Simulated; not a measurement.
Relativistic treatment of Ra

```xyz
1
Lattice="-2.5740 2.5740 2.5740 2.5740 -2.5740 2.5740 2.5740 2.5740 -2.5740" Properties=species:S:1:pos:R:3 pbc="T T T"
Ra    0.0000    0.0000    0.0000
```

The cell is COD entry 1509139, as deposited and not checked against the literature; nothing was relaxed.

One fixed cell is solved with PBE by full-potential LAPW under different relativistic treatments. Pressure is positive in compression.

Sampling and basis: a Γ-centred 11×11×11 k mesh, Fermi–Dirac smearing of 0.03 eV, basis error target 0.25 meV/atom, no spin polarisation.

```csv
setting,P (GPa)
scalar-relativistic,0.27
non-relativistic,-0.16
with spin–orbit coupling,0.21
"scalar-relativistic, inner shells corrected to Dirac",0.27
```

Cost: 4 timed runs behind this took 5.2 to 56 s of wall time each, on one thread (processor not recorded). The program was a development build.
